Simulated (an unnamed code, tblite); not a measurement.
# TlI with GFN2-xTB from a Python script

These are simulated results from tblite 0.8.0, not measurements. The cell began as a measured structure and was relaxed with r2SCAN+rVV10 in plane waves (unnamed code). All runs are without spin polarisation.

The symmetry is Cmcm (No. 63, orthorhombic); a = 4.574 Å, b = 12.842 Å, c = 5.202 Å in the conventional setting, 38.20 Å³ an atom. Around Tl lie 7 I at 3.32–3.85 Å; around I lie 7 Tl at 3.32–3.85 Å.

tblite solves periodic systems at the zone centre alone, so the script builds a cluster of 2×1×2 conventional cells (32 atoms), which folds in a coarse mesh of k points.

run.py reads:

```python
import json
from ase import Atoms
from ase.build import make_supercell
from ase.units import Bohr, GPa, Hartree
from tblite.interface import Calculator

atoms = Atoms(['Tl', 'Tl', 'I', 'I'],
              cell=[[2.287205, -6.421115, 0.0], [2.287205, 6.421115, -0.0], [-0.0, -0.0, 5.201621]],
              scaled_positions=[[0.603991, 0.396009, 0.25], [0.396009, 0.603991, 0.75], [0.862496, 0.137504, 0.25], [0.137504, 0.862496, 0.75]],
              pbc=True)
cluster = make_supercell(atoms, [[2, 2, 0], [-1, 1, 0], [0, 0, 2]])
calc = Calculator('GFN2-xTB', cluster.numbers, cluster.positions / Bohr, lattice=cluster.cell[:] / Bohr, periodic=cluster.pbc)
calc.set('temperature', 0.02 / Hartree)
calc.set('max-iter', 150)
res = calc.singlepoint()
levels = res.get('orbital-energies') * Hartree
nv = round(res.get('orbital-occupations').sum() / 2)
cells = len(cluster) // len(atoms)
out = {'energy_per_cell': res.get('energy') * Hartree / cells, 'homo': levels[nv - 1], 'lumo': levels[nv],
       'stress': (-res.get('virial') * Hartree / cluster.get_volume() / GPa).tolist(), 'charges': res.get('charges')[:len(atoms)].tolist(), 'electrons': 2 * nv / cells}
json.dump(out, open('results.json', 'w'))
for key, value in out.items():
    print(key, value)
```

Command: `python run.py`.

The log:

```
------------------------------------------------------------
  cycle        total energy    energy error   density error
------------------------------------------------------------
      1     -87.59623890820  -8.7649016E+01   1.2076472E-01
      2     -84.55070985690   3.0455291E+00   2.1839427E-01
      3     -88.91032433978  -4.3596145E+00   3.4694070E-02
      4     -88.89414993564   1.6174404E-02   1.5670731E-02
      5     -88.91102100645  -1.6871071E-02   3.1223927E-03
      6     -88.91096639049   5.4615953E-05   1.3436265E-03
      7     -88.91104705298  -8.0662491E-05   4.4983991E-04
      8     -88.91104810938  -1.0563973E-06   8.6553109E-05
      9     -88.91104812715  -1.7766396E-08   1.4262223E-05
------------------------------------------------------------

energy_per_cell -302.4241065523592
homo -11.37495906082766
lumo -7.325614808968555
stress [[-2.00857453622467, -1.9975899378066917e-17, -3.773164950906493e-15], [2.217289693333893e-17, -3.602022542047463, -7.920077388959053e-07], [-3.7825286588023165e-15, -7.920077388766941e-07, -1.8132866869016162]]
charges [0.11193895459132064, 0.11192784768433739, -0.11191405097824825, -0.11191143132881465]
electrons 20.0
```

The cycle table is in hartree for the whole cluster, and the lines after it are in eV (the energy for one cell). The printed stress is in GPa and positive in compression, and the pressure is its mean diagonal.

GFN2-xTB gives a gap of 4.05 eV. On the same cell, plane-wave PBE (unnamed code, 6×6×6 k points and the special points) gives a gap of 2.01 eV and r2SCAN a gap of 2.45 eV; on shared hosts these took about 15 and 34 core-seconds on the 4-atom cell. Spin-orbit coupling, left out in all these runs, can cut or reorder the gap by tenths of an eV, up to about 1 eV with Pb or Bi. xTB was fitted to molecules, so gaps, charges and pressures of solids can be far off, and the gap also depends on the size of the cluster.

The same script was run on cells scaled at fixed shape and fractional coordinates:

| volume (Å³/atom) | energy (meV/atom) | pressure (GPa, positive in compression) | gap (eV) |
| --- | --- | --- | --- |
| 33.61 | 18.9 | 4.58 | 3.74 |
| 35.90 | -15.8 | 0.46 | 3.96 |
| 38.20 | 0.0 | -2.47 | 4.05 |
| 40.49 | 50.1 | -4.04 | 4.05 |
| 42.78 | 112.7 | -5.90 | 3.96 |

The pressure crosses zero near 36.3 Å³/atom, but the curve is too rough for a fit.

xTB was fitted mostly to molecules, and a small cluster samples few k points, so gaps, pressures and kinks along a curve can be far from a solid's.

Spin-orbit coupling is left out; in compounds of Pb, Bi, Tl or Hg it can lower a gap by up to about 1 eV, split its edges or invert the bands.
